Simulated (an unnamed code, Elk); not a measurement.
**Density of states of BeCo**

```
CELL_PARAMETERS angstrom
2.60600 0.00000 0.00000
0.00000 2.60600 0.00000
0.00000 0.00000 2.60600
ATOMIC_POSITIONS crystal
Be 0.00000 0.00000 0.00000
Co 0.50000 0.50000 0.50000
```

The geometry is COD entry 9008806, unchecked; take it as a test cell.

Runs of this kind can end on a higher state of the open shell or of the magnetic order, so this needn't be the ground state of the method.

Theory: DFT, PBE, all-electron APW+lo, Dirac cores, scalar-relativistic bands (Elk 11.2.3 with local patches).

Numerical set-up: a Γ-centred 11×11×11 k mesh, Fermi–Dirac smearing of 0.0272 eV, R·Kmax = 8 on the mean sphere radius, lmax = 10, spin-polarised from start moments Co2 up, ending with a cell moment of 0.40 μB; the unnamed code's LAPW agrees with Elk's plain run of this crystal in finding no gap and within 0.2 μB a magnetic atom in the moment (where the two part, Elk's levels and gaps are left out).

(1) Which of the resolved shells contributes most within 0.3 eV of the Fermi level?

(2) Where is the centre of the filled Co d states between -15 eV and the top of the filled states?

(3) Tabulate the density of states.

## Answers

(1) Co d, with 87 % of all states there; Co p follows with 3 %.

(2) -1.64 eV from the Fermi level.

(3) States per eV and cell, averaged over 0.6 eV, from -5.5 to 3.5 eV, with energies (bin centres) from the Fermi level; empty bins are left out. The partial columns, the largest 5 alone, are parts inside the muffin-tin spheres by angular momentum, or the part between the spheres (interstitial), summed over atoms of an element and both spins.
| E (eV) | spin-up | spin-down | Co d | interstitial | Be p | Co p | Co s |
| --- | --- | --- | --- | --- | --- | --- | --- |
| -5.3 | 0.23 | 0.22 | 0.07 | 0.21 | 0.03 | 0.04 | 0.07 |
| -4.8 | 0.33 | 0.26 | 0.16 | 0.24 | 0.04 | 0.05 | 0.05 |
| -4.2 | 0.49 | 0.46 | 0.41 | 0.33 | 0.05 | 0.06 | 0.02 |
| -3.6 | 0.67 | 0.52 | 0.55 | 0.38 | 0.09 | 0.08 | 0.04 |
| -3.0 | 1.05 | 0.87 | 1.09 | 0.50 | 0.14 | 0.09 | 0.05 |
| -2.4 | 1.20 | 1.08 | 1.64 | 0.43 | 0.10 | 0.08 | 0.01 |
| -1.9 | 0.88 | 0.94 | 1.34 | 0.31 | 0.08 | 0.08 | 0.00 |
| -1.3 | 1.55 | 1.03 | 2.14 | 0.29 | 0.07 | 0.06 | 0.01 |
| -0.7 | 1.99 | 1.57 | 3.16 | 0.26 | 0.05 | 0.05 | 0.02 |
| -0.1 | 0.78 | 1.81 | 2.28 | 0.19 | 0.04 | 0.06 | 0.02 |
| 0.5 | 0.21 | 0.54 | 0.61 | 0.08 | 0.02 | 0.04 | 0.01 |
| 1.0 | 0.31 | 0.20 | 0.35 | 0.08 | 0.03 | 0.03 | 0.01 |
| 1.6 | 0.44 | 0.46 | 0.60 | 0.14 | 0.06 | 0.06 | 0.03 |
| 2.2 | 0.32 | 0.40 | 0.41 | 0.15 | 0.07 | 0.07 | 0.02 |
| 2.8 | 0.26 | 0.29 | 0.26 | 0.14 | 0.06 | 0.06 | 0.01 |
| 3.3 | 0.21 | 0.23 | 0.18 | 0.13 | 0.06 | 0.06 | 0.01 |

Wall-clock times with 2 atoms in the input: unnamed code, 40 s on one thread (processor not recorded). The unnamed code was a development build.
